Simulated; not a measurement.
# CrN (F-43m): a series of runs

Aim: see how the results for CrN move with the level of theory and the settings. Levels: r2SCAN, PBEsol. Tasks: band structure, single point, equation of state, phonons.

All numbers are computed with an electronic-structure code; they aren't measurements. Logs are shortened: lines on timing, memory, paths and dates and some standing lists are left out, and cuts for length are marked.

### 1 The crystal as given

It takes space group F-43m (No. 216, cubic). The conventional cell has a = 4.400 Å, b = 4.400 Å, c = 4.400 Å, α = 90.00°, β = 90.00°, γ = 90.00°. Cr (site symmetry -43m) has 4 N at 1.91 Å as nearest neighbours. N (site symmetry -43m) is surrounded by 4 Cr at 1.91 Å.

The cell comes from a database or a generator and needn't be the stable form of this composition.

### 2 Band structure, r2SCAN, collinear spin, ferromagnetic start

File input.yaml:

```yaml
crystal:
  lattice:
    - [0.0, 2.19985822, 2.19985822]
    - [2.19985822, 0.0, 2.19985822]
    - [2.19985822, 2.19985822, 0.0]
  atoms:
    - { symbol: Cr, position: [0.75, 0.75, 0.75], spin: 3.0 }
    - { symbol: "N", position: [0.0, 0.0, 0.0] }
hamiltonian:
  xc: r2scan
  pseudopotentials: { kind: paw }
magnetization:
  spin_polarized: true
kpoints:
  mp_grid: { grid: [10, 10, 10] }
  band_path:
    path:
      - [[0.0, 0.0, 0.0], [0.5, 0.0, 0.5], [0.5, 0.25, 0.75], [0.375, 0.375, 0.75], [0.0, 0.0, 0.0], [0.5, 0.5, 0.5], [0.625, 0.25, 0.625], [0.5, 0.25, 0.75], [0.5, 0.5, 0.5], [0.375, 0.375, 0.75]]
      - [[0.625, 0.25, 0.625], [0.5, 0.0, 0.5]]
    npoints: 14
scf:
  occupations: { method: fermi_dirac, width: 0.05 }
  n_extra_bands: 6
output:
  forces: true
  stress: true
  eigenvalues: true
  fatbands: false
```

Potentials or basis: built-in PAW.

On the command line:

```console
$ dft run input.yaml --threads 2 --pin off --max-ram 5632MiB --backend cpu --events-out ev --progress --plain --runs-dir out
```

What it wrote:

```text
Warning: RAYON_NUM_THREADS=2 ignored (pool sized by the plan → 2); use --threads N
scf.n_extra_bands = 6 over 10 filled bands (N_el = 19.0): the run solves 16 bands
Engine: dft, aarch64-unknown-linux-gnu
Pseudopotentials: kind: paw
Pseudopotential: Cr, paw, valence charge 14, recommended cutoff 500 eV (meta_gga), Cr.paw
Pseudopotential: N, paw, valence charge 5, recommended cutoff 500 eV (meta_gga), N.paw
Functional definition: r2SCAN
  parameter k0 = 0.174
  parameter k1 = 0.065
  parameter a1 = 4.9479
  exchange = r2scan_x(k0 = k0, k1 = k1, a1 = a1)
  correlation = r2scan_c
Crystal: 2 atoms, lattice volume = 21.292 Å³
Basis set: ecut = 500 eV, 537 PW (Γ), exchange–correlation on 96×96×96 points (64 copies of the dense FFT grid, shifted against one another)
Bands: 16, of which v1, the nominal top of the filled ones, is band 10 counted from 1 (9 counted from 0)
Symmetry: 24 space group operations
Space group: F-43m (ITA 216), of the structure as read, at distance tolerance 2.8e-5 Å
Magnetic group: BNS 216.74 (UNI 1576), of the structure as read, at distance tolerance 2.8e-5 Å
k-points: 47 of 1000 (time reversal used)
Non-local potential: Cr, projectors of the file, l = 0: 3, l = 1: 2, l = 2: 3, l = 3: 1
Non-local potential: N, projectors of the file, l = 0: 2, l = 1: 2, l = 2: 1
PAW form: soft (Blöchl's): semilocal exchange-correlation on the pseudo side does not see the compensation charge
PAW frozen core: Cr, regenerated for the run's functional (the file was generated under x = pbe(κ = 0.804, μ = 0.2195149727645171), c = pbe(β = 0.06672455060314922))
PAW frozen core: N, regenerated for the run's functional (the file was generated under x = pbe(κ = 0.804, μ = 0.2195149727645171), c = pbe(β = 0.06672455060314922))
PAW one-centre angular grid: Cr, 590 points (default); XC on 160 Gauss nodes
PAW one-centre angular grid: N, 302 points (default); XC on 160 Gauss nodes
Initial density: superposition of atomic densities (chi_scale 0.1, normalization cell, long waves kept (reshape's long-wave potential 0.00 eV rms))
Starting moments: Σ|m| = 3 μB on 1 of 2 sites
Initial wavefunctions: pseudopotential atomic-orbital guess
Functional: x = r2scan, c = r2scan; τ floored in thin density (d = 2e-4 eV/Å³)
SCF iter   1: F=—  HF=-3769.895533 eV  |F-HF|=—  |Δ(HF+E_count)|=         —  Δρ=8.00e-2 (↑8.00e-2 ↓7.61e-2)  dr2=5.05e0  dr2_τ=1.28e-1  dr2_m=1.43e-1  M=2.388 μB ∫|m|=2.578 μB  β_m=1.00  ethr=3.10e-3  ⟨swp⟩=4.1  Hψ=6522  notcnv=0
Mixer restart at iter 1: flushing history
preconditioner: auto → none  [metal: Δε(μ)=0.103 eV  Ē_g=13.887 eV  σ=0.050 eV  W_gap=0.40  n_scr=8 (ndim 8)  ℏωp=26.7 eV  f_vac=0.000  D(μ)=0.53/eV (n_scr^D=0)  sad-step TF]
SCF iter   2: F=—  HF=-3769.170585 eV  |F-HF|=—  |Δ(HF+E_count)|=   7.25e-1  Δρ=4.06e-2 (↑3.60e-2 ↓4.06e-2)  dr2=1.38e0  dr2_τ=9.02e-3  dr2_m=8.66e-3  M=2.300 μB ∫|m|=2.551 μB  β_m=1.00  ethr=3.10e-3  ⟨swp⟩=2.7  Hψ=3598  notcnv=0  defer=131  κ⁻¹=1.0e0(r=1)
SCF iter   3: F=—  HF=-3768.790077 eV  |F-HF|=—  |Δ(HF+E_count)|=   3.81e-1  Δρ=1.69e-2 (↑1.69e-2 ↓1.67e-2)  dr2=8.24e-2  dr2_τ=4.49e-3  dr2_m=1.21e-3  M=2.236 μB ∫|m|=2.540 μB  β_m=1.00  ethr=3.10e-3  ⟨swp⟩=2.7  Hψ=3077  notcnv=0  defer=138  κ⁻¹=6.0e-2(r=2)
SCF iter   4: F=—  HF=-3768.811220 eV  |F-HF|=—  |Δ(HF+E_count)|=         —  Δρ=1.43e-2 (↑1.20e-2 ↓1.43e-2)  dr2=4.72e-2  dr2_τ=2.37e-3  dr2_m=6.38e-3  M=2.153 μB ∫|m|=2.458 μB  β_m=1.00  ethr=4.34e-4  ⟨swp⟩=3.0  Hψ=3189  notcnv=0  defer=138
Mixer restart at iter 4: flushing history
SCF iter   5: F=—  HF=-3768.824471 eV  |F-HF|=—  |Δ(HF+E_count)|=   1.33e-2  Δρ=6.99e-3 (↑6.86e-3 ↓6.99e-3)  dr2=1.29e-2  dr2_τ=6.05e-4  dr2_m=9.44e-4  M=2.135 μB ∫|m|=2.425 μB  β_m=1.00  ethr=2.48e-4  ⟨swp⟩=2.6  Hψ=2295  notcnv=0  defer=138  κ⁻¹=1.0e0(r=1)
SCF iter   6: F=—  HF=-3768.843667 eV  |F-HF|=—  |Δ(HF+E_count)|=   1.92e-2  Δρ=3.77e-3 (↑3.77e-3 ↓3.76e-3)  dr2=4.97e-3  dr2_τ=1.52e-4  dr2_m=3.27e-5  M=2.133 μB ∫|m|=2.408 μB  β_m=1.00  ethr=6.81e-5  ⟨swp⟩=2.0  Hψ=1983  notcnv=0  defer=136  κ⁻¹=7.3e-2(r=2)
SCF iter   7: F=—  HF=-3768.859103 eV  |F-HF|=—  |Δ(HF+E_count)|=   1.54e-2  Δρ=1.50e-3 (↑1.49e-3 ↓1.50e-3)  dr2=1.10e-3  dr2_τ=2.90e-5  dr2_m=8.41e-6  M=2.138 μB ∫|m|=2.404 μB  β_m=1.00  ethr=2.62e-5  ⟨swp⟩=3.0  Hψ=2641  notcnv=0  defer=136  κ⁻¹=1.4e-2(r=3)
SCF iter   8: F=—  HF=-3768.862918 eV  |F-HF|=—  |Δ(HF+E_count)|=   3.82e-3  Δρ=4.12e-4 (↑2.97e-4 ↓4.12e-4)  dr2=1.05e-4  dr2_τ=1.61e-6  dr2_m=2.70e-6  M=2.141 μB ∫|m|=2.406 μB  β_m=1.00  ethr=5.78e-6  ⟨swp⟩=2.0  Hψ=2594  notcnv=0  defer=136  κ⁻¹=3.2e-3(r=4)
SCF iter   9: F=—  HF=-3768.863046 eV  |F-HF|=—  |Δ(HF+E_count)|=   1.28e-4  Δρ=1.17e-4 (↑1.17e-4 ↓1.11e-4)  dr2=6.47e-6  dr2_τ=2.08e-7  dr2_m=1.40e-7  M=2.141 μB ∫|m|=2.407 μB  β_m=1.00  ethr=5.50e-7  ⟨swp⟩=2.1  Hψ=2082  notcnv=0  defer=133  κ⁻¹=2.8e-4(r=5)
SCF iter  10: F=—  HF=-3768.863043 eV  |F-HF|=—  |Δ(HF+E_count)|=   3.31e-6  Δρ=6.32e-5 (↑6.32e-5 ↓5.95e-5)  dr2=1.40e-6  dr2_τ=6.32e-8  dr2_m=3.48e-8  M=2.141 μB ∫|m|=2.407 μB  β_m=1.00  ethr=3.40e-8  ⟨swp⟩=2.1  Hψ=2200  notcnv=0  defer=133  κ⁻¹=3.5e-5(r=6)
SCF iter  11: F=—  HF=-3768.863043 eV  |F-HF|=—  |Δ(HF+E_count)|=   5.38e-7  Δρ=1.74e-5 (↑1.39e-5 ↓1.74e-5)  dr2=9.56e-8  dr2_τ=2.30e-9  dr2_m=5.02e-9  M=2.141 μB ∫|m|=2.406 μB  β_m=1.00  ethr=7.37e-9  ⟨swp⟩=2.0  Hψ=2346  notcnv=0  defer=133  κ⁻¹=1.7e-6(r=7)
SCF iter  12: F=—  HF=-3768.863044 eV  |F-HF|=—  |Δ(HF+E_count)|=   4.54e-7  Δρ=1.14e-5 (↑1.14e-5 ↓9.71e-6)  dr2=9.07e-8  dr2_τ=7.12e-10  dr2_m=7.36e-10  M=2.141 μB ∫|m|=2.406 μB  β_m=1.00  ethr=5.03e-10  ⟨swp⟩=2.1  Hψ=2000  notcnv=0  defer=133  κ⁻¹=4.8e-7(r=8)
SCF iter  13: F=—  HF=-3768.863044 eV  |F-HF|=—  |Δ(HF+E_count)|=   1.48e-7  Δρ=5.06e-6 (↑5.06e-6 ↓4.70e-6)  dr2=1.53e-8  dr2_τ=1.81e-10  dr2_m=1.05e-9  M=2.141 μB ∫|m|=2.406 μB  β_m=1.00  ethr=4.77e-10  ⟨swp⟩=2.2  Hψ=1856  notcnv=0  defer=133  κ⁻¹=6.0e-7(r=8)
SCF iter  14: F=-3768.863044 eV  HF=-3768.863044 eV  |F-HF|=3.67e-10  |Δ(HF+E_count)|=   4.29e-8  Δρ=1.22e-6 (↑1.22e-6 ↓6.60e-7)  dr2=3.22e-10  dr2_τ=1.34e-11  dr2_m=8.67e-11  M=2.141 μB ∫|m|=2.406 μB  ethr=8.04e-11  ⟨swp⟩=5.9  Hψ=5918  notcnv=0
SCF 1 converged in 14 iterations: F = -3768.863044 eV  dr2 = 3.22e-10
this state was not tested for a lower state beside it, because the mixer in use, unlike msr1, does not test its closes by its own steps (another_mixer; see scf.mixing.algorithm and scf.lower_state_search)
NSCF: frozen V_eff on 142 k-points
SCF converged after 14 iterations
Magnetization: 2.1408 μB (10.5704 up, 8.4296 down)
Absolute magnetization: 2.4064 μB (∫|ρ↑−ρ↓|, with the PAW one-centre terms)
Spin contamination: 0.0459 ħ² per cell (⟨S²⟩ above its minimum at these occupations)
Per-site moments (μB) at R_I (Å): [(1.8190923794421123, 0.7858674050881566), (-0.11424213489979636, 0.7858674050881566)]
Free energy (F): -3768.863044 eV
Harris-Foulkes:  -3768.863044 eV  (|F-HF|=3.67e-10)
Internal energy: -3768.856988 eV  (E = F + TS)
E sigma→0 (E₀):  -3768.860016 eV
Entropy (-TS):   -0.006056 eV (-3.028 meV/atom)
Fermi energy:    13.768447 eV
--- Per-component energies (eV) ---
  E_band       = -228.497275
  E_kinetic    = 472.890080
  E_local      = -1699.965760  (includes V_loc(G=0)·N_el)
  E_nonlocal   = 126.379573
  E_hartree    = 703.031550
  E_xc         = -196.402356
  E_vxc        = -283.332899  (∫ρ·V_xc dr)
  E_paw        = -1332.645987  (= ΣΔE_a)
  E_vpaw       = -267.898651  (= ΣTr[D̂ρ^β])
  E_aug_tail   = 0.000248  (compensation charges beyond the density's cutoff)
  E_vtau       = 17.366521  (kinetic-family band-sum trace: ∫τ·v_τ [+ j·A + Jᵃ·Aᵃ] dr)
  E_ewald      = -1841.842444
  E_core_change = -0.301892  (= ΣΔE_core)
  E_smearing   = -0.006056  (= −TS)
  E_closure    = 0.000000  (closes the sum)
  Σ components = -3768.863044   (vs F -3768.863044, Δ=0.00e0)
--- Forces (eV/Å), atoms counted from 1 ---
  atom   1  Cr     0.00000000    -0.00000000     0.00000000
  atom   2  N     -0.00000000     0.00000000     0.00000000
  max |Σ_I F_I| component: 1.39e-16 eV/Å
--- Stress (GPa, compression-positive) ---
       -1.283874      -0.000000       0.000000
        0.000000      -1.283874      -0.000000
        0.000000      -0.000000      -1.283874
  P = ⅓ Tr σ = -1.2839 GPa (-12.839 kbar)
--- Band table (eV; the first three rows and the last of 94) ---
  k-point 0 ↑: bands = ["-62.5386", "-32.6450", "-32.6450", "-32.6450", "-3.7658", "7.7759", "7.7759", "7.7759", "11.6142", "11.6142", "16.4534", "17.9936", "17.9936", "17.9936", "29.3897", "29.3897"]
  k-point 1 ↑: bands = ["-62.5370", "-32.6603", "-32.6472", "-32.6472", "-3.6458", "7.6066", "7.8372", "7.8372", "11.5950", "11.5950", "16.7371", "17.8204", "17.8877", "17.8877", "28.2292", "29.5650"]
  k-point 2 ↑: bands = ["-62.5327", "-32.7002", "-32.6530", "-32.6530", "-3.3269", "7.2637", "7.9807", "7.9807", "11.6000", "11.6000", "16.2711", "17.5677", "17.5677", "18.5311", "26.2402", "29.7755"]
  k-point 46 ↓: bands = ["-59.5866", "-29.8601", "-29.8039", "-29.7723", "-2.1880", "7.5193", "8.9598", "9.6833", "12.5971", "14.7084", "16.3362", "16.4444", "17.8401", "23.6730", "26.5187", "28.8053"]
```

Wall time 11 s (2 threads of Arm Neoverse V1, shared host); peak memory 0.38 GiB.

What came out:

| Item | Value |
| --- | --- |
| Free energy | -3768.8630 eV |
| Pressure | -1.3 GPa |
| Band gap on the k mesh | none (metal or under the smearing width) |
| Net moment | 2.14 μB per cell |
| Absolute moment | 2.41 μB per cell |
| Site moments | Cr +1.82; N -0.11 μB |

Levels at the corners of the path, in eV from the Fermi level:
Spin up:
| point | band 8 | band 9 | band 10 | band 11 | band 12 | band 13 | band 14 | band 15 |
| --- | --- | --- | --- | --- | --- | --- | --- | --- |
| Γ | -5.99 | -2.15 | -2.15 | 2.68 | 4.23 | 4.23 | 4.23 | 15.62 |
| X | -4.26 | -2.26 | -1.53 | -0.25 | 0.61 | 0.61 | 7.74 | 11.79 |
| W | -4.21 | -2.45 | -1.52 | -1.08 | 0.69 | 1.44 | 9.30 | 12.04 |
| K | -4.73 | -2.48 | -1.65 | -0.45 | 0.83 | 1.34 | 8.67 | 11.62 |
| Γ | -5.99 | -2.15 | -2.15 | 2.68 | 4.23 | 4.23 | 4.23 | 15.62 |
| L | -5.57 | -1.60 | -1.60 | -0.32 | 2.54 | 2.54 | 7.86 | 9.79 |
| U | -4.73 | -2.48 | -1.65 | -0.45 | 0.83 | 1.34 | 8.67 | 11.62 |
| W | -4.21 | -2.45 | -1.52 | -1.08 | 0.69 | 1.44 | 9.30 | 12.04 |
| L | -5.57 | -1.60 | -1.60 | -0.32 | 2.54 | 2.54 | 7.86 | 9.79 |
| K | -4.73 | -2.48 | -1.65 | -0.45 | 0.83 | 1.34 | 8.67 | 11.62 |
| U | -4.73 | -2.48 | -1.65 | -0.45 | 0.83 | 1.34 | 8.67 | 11.62 |
| X | -4.26 | -2.26 | -1.53 | -0.25 | 0.61 | 0.61 | 7.74 | 11.79 |
Spin down:
```
point  band 5  band 6  band 7  band 8  band 9  band 10  band 11  band 12  band 13  band 14
    Γ  -17.62   -5.45   -5.45   -5.45    1.74     1.74     3.04     5.37     5.37     5.37
    X  -15.95   -6.94   -4.05   -4.05   -1.04     2.29     2.29     2.61     2.76     8.83
    W  -15.96   -6.12   -4.94   -4.09   -1.18     0.87     2.59     2.68     4.15    10.08
    K  -15.99   -6.37   -4.69   -4.27   -0.99     1.62     1.90     3.40     3.53     9.62
    Γ  -17.62   -5.45   -5.45   -5.45    1.74     1.74     3.04     5.37     5.37     5.37
    L  -16.34   -6.63   -4.88   -4.88    1.31     1.96     1.96     3.88     3.88     8.49
    U  -15.99   -6.37   -4.69   -4.27   -0.99     1.62     1.90     3.40     3.53     9.62
    W  -15.96   -6.12   -4.94   -4.09   -1.18     0.87     2.59     2.68     4.15    10.08
    L  -16.34   -6.63   -4.88   -4.88    1.31     1.96     1.96     3.88     3.88     8.49
    K  -15.99   -6.37   -4.69   -4.27   -0.99     1.62     1.90     3.40     3.53     9.62
    U  -15.99   -6.37   -4.69   -4.27   -0.99     1.62     1.90     3.40     3.53     9.62
    X  -15.95   -6.94   -4.05   -4.05   -1.04     2.29     2.29     2.61     2.76     8.83
```

Caveat: the magnetic or orbital state may not be the lowest; a cell with one magnetic atom can't hold antiferromagnetic order, which such compounds often take; the PAW data sets come from PBE, with cores solved anew for the run's functional, which leaves a small shift of forces and pressure.

### 3 Single point, r2SCAN, collinear spin, ferromagnetic start, 10.01 Å³/atom (volume scaled by 0.94)

File input.yaml:

```yaml
crystal:
  lattice:
    - [0.0, 2.1549505535, 2.1549505535]
    - [2.1549505535, 0.0, 2.1549505535]
    - [2.1549505535, 2.1549505535, 0.0]
  atoms:
    - { symbol: Cr, position: [0.75, 0.75, 0.75], spin: 3.0 }
    - { symbol: "N", position: [0.0, 0.0, 0.0] }
hamiltonian:
  xc: r2scan
  pseudopotentials: { kind: paw }
magnetization:
  spin_polarized: true
kpoints:
  mp_grid: { grid: [10, 10, 10] }
scf:
  occupations: { method: fermi_dirac, width: 0.05 }
output:
  forces: true
  stress: true
  eigenvalues: true
```

Potentials or basis: built-in PAW.

On the command line:

```console
$ dft run input.yaml --threads 2 --pin off --max-ram 5632MiB --backend cpu --events-out ev --progress --plain --runs-dir out
```

Wall time 6.3 s (2 threads of Arm Neoverse V1, shared host); peak memory 0.37 GiB.

The run converged. Its results:

```yaml
Free_energy: -3768.8162 eV
Pressure: 14.0 GPa
Band_gap_on_the_k_mesh: none (metal or under the smearing width)
Net_moment: 2.05 μB per cell
Absolute_moment: 2.27 μB per cell
Site_moments: Cr +1.71; N -0.09 μB
```

Caveat: the magnetic or orbital state may not be the lowest; a cell with one magnetic atom can't hold antiferromagnetic order, which such compounds often take; the PAW data sets come from PBE, with cores solved anew for the run's functional, which leaves a small shift of forces and pressure.

### 4 Single point, r2SCAN, collinear spin, ferromagnetic start, 10.22 Å³/atom (volume scaled by 0.96)

input.yaml, as its differences from that of step 3:

```diff
@@ -2,5 +2,5 @@
   lattice:
-    - [0.0, 2.1549505535, 2.1549505535]
-    - [2.1549505535, 0.0, 2.1549505535]
-    - [2.1549505535, 2.1549505535, 0.0]
+    - [0.0, 2.1701267616, 2.1701267616]
+    - [2.1701267616, 0.0, 2.1701267616]
+    - [2.1701267616, 2.1701267616, 0.0]
   atoms:
@@ -21 +21,5 @@
   eigenvalues: true
+  write_density: true
+  write_potential: true
+  elf: true
+  volumetric_format: npy
```

On the command line:

```console
$ dft run input.yaml --threads 2 --pin off --max-ram 5632MiB --backend cpu --events-out ev --progress --plain --runs-dir out
```

It took 7.6 s on 2 threads of Arm Neoverse V1, shared host; peak memory 0.38 GiB.

It converged, with:

| Quantity | Value |
| --- | --- |
| Free energy | -3768.8455 eV |
| Pressure | 8.2 GPa |
| Band gap on the k mesh | none (metal or under the smearing width) |
| Net moment | 2.07 μB per cell |
| Absolute moment | 2.31 μB per cell |
| Site moments | Cr +1.74; N -0.10 μB |

Caveat: the magnetic or orbital state may not be the lowest; a cell with one magnetic atom can't hold antiferromagnetic order, which such compounds often take; the PAW data sets come from PBE, with cores solved anew for the run's functional, which leaves a small shift of forces and pressure.

### 5 Single point, r2SCAN, collinear spin, ferromagnetic start, 10.43 Å³/atom (volume scaled by 0.98)

input.yaml, as its differences from that of step 4:

```diff
@@ -2,5 +2,5 @@
   lattice:
-    - [0.0, 2.1701267616, 2.1701267616]
-    - [2.1701267616, 0.0, 2.1701267616]
-    - [2.1701267616, 2.1701267616, 0.0]
+    - [0.0, 2.185093626, 2.185093626]
+    - [2.185093626, 0.0, 2.185093626]
+    - [2.185093626, 2.185093626, 0.0]
   atoms:
```

On the command line:

```console
$ dft run input.yaml --threads 2 --pin off --max-ram 5632MiB --backend cpu --events-out ev --progress --plain --runs-dir out
```

It took 7.7 s on 2 threads of Arm Neoverse V1, shared host; peak memory 0.38 GiB.

Results (log left out):

| Property | Result |
| --- | --- |
| Free energy | -3768.8606 eV |
| Pressure | 3.2 GPa |
| Band gap on the k mesh | none (metal or under the smearing width) |
| Net moment | 2.10 μB per cell |
| Absolute moment | 2.36 μB per cell |
| Site moments | Cr +1.78; N -0.11 μB |

Caveat: the magnetic or orbital state may not be the lowest; a cell with one magnetic atom can't hold antiferromagnetic order, which such compounds often take; the PAW data sets come from PBE, with cores solved anew for the run's functional, which leaves a small shift of forces and pressure.

### 6 Single point, r2SCAN, collinear spin, ferromagnetic start, 10.65 Å³/atom

input.yaml, as its differences from that of step 5:

```diff
@@ -2,5 +2,5 @@
   lattice:
-    - [0.0, 2.185093626, 2.185093626]
-    - [2.185093626, 0.0, 2.185093626]
-    - [2.185093626, 2.185093626, 0.0]
+    - [0.0, 2.19985822, 2.19985822]
+    - [2.19985822, 0.0, 2.19985822]
+    - [2.19985822, 2.19985822, 0.0]
   atoms:
@@ -21,5 +21 @@
   eigenvalues: true
-  write_density: true
-  write_potential: true
-  elf: true
-  volumetric_format: npy
```

Potentials or basis: built-in PAW.

On the command line:

```console
$ dft run input.yaml --threads 2 --pin off --max-ram 5632MiB --backend cpu --events-out ev --progress --plain --runs-dir out
```

It took 7 s on 2 threads of Arm Neoverse V1, shared host; peak memory 0.38 GiB.

It converged, with:

- Free energy: -3768.8630 eV
- Pressure: -1.3 GPa
- Band gap on the k mesh: none (metal or under the smearing width)
- Net moment: 2.14 μB per cell
- Absolute moment: 2.41 μB per cell
- Site moments: Cr +1.82; N -0.11 μB

Caveat: the magnetic or orbital state may not be the lowest; a cell with one magnetic atom can't hold antiferromagnetic order, which such compounds often take; the PAW data sets come from PBE, with cores solved anew for the run's functional, which leaves a small shift of forces and pressure.

### 7 Single point, r2SCAN, collinear spin, ferromagnetic start, 10.86 Å³/atom (volume scaled by 1.02)

input.yaml, as its differences from that of step 6:

```diff
@@ -2,5 +2,5 @@
   lattice:
-    - [0.0, 2.19985822, 2.19985822]
-    - [2.19985822, 0.0, 2.19985822]
-    - [2.19985822, 2.19985822, 0.0]
+    - [0.0, 2.2144272421, 2.2144272421]
+    - [2.2144272421, 0.0, 2.2144272421]
+    - [2.2144272421, 2.2144272421, 0.0]
   atoms:
```

On the command line:

```console
$ dft run input.yaml --threads 2 --pin off --max-ram 5632MiB --backend cpu --events-out ev --progress --plain --runs-dir out
```

Wall time 6.7 s (2 threads of Arm Neoverse V1, shared host); peak memory 0.38 GiB.

It converged, with:

* Free energy: -3768.8541 eV
* Pressure: -5.4 GPa
* Band gap on the k mesh: none (metal or under the smearing width)
* Net moment: 2.17 μB per cell
* Absolute moment: 2.45 μB per cell
* Site moments: Cr +1.86; N -0.12 μB

Caveat: the magnetic or orbital state may not be the lowest; a cell with one magnetic atom can't hold antiferromagnetic order, which such compounds often take; the PAW data sets come from PBE, with cores solved anew for the run's functional, which leaves a small shift of forces and pressure.

[end of part 1 of 2]
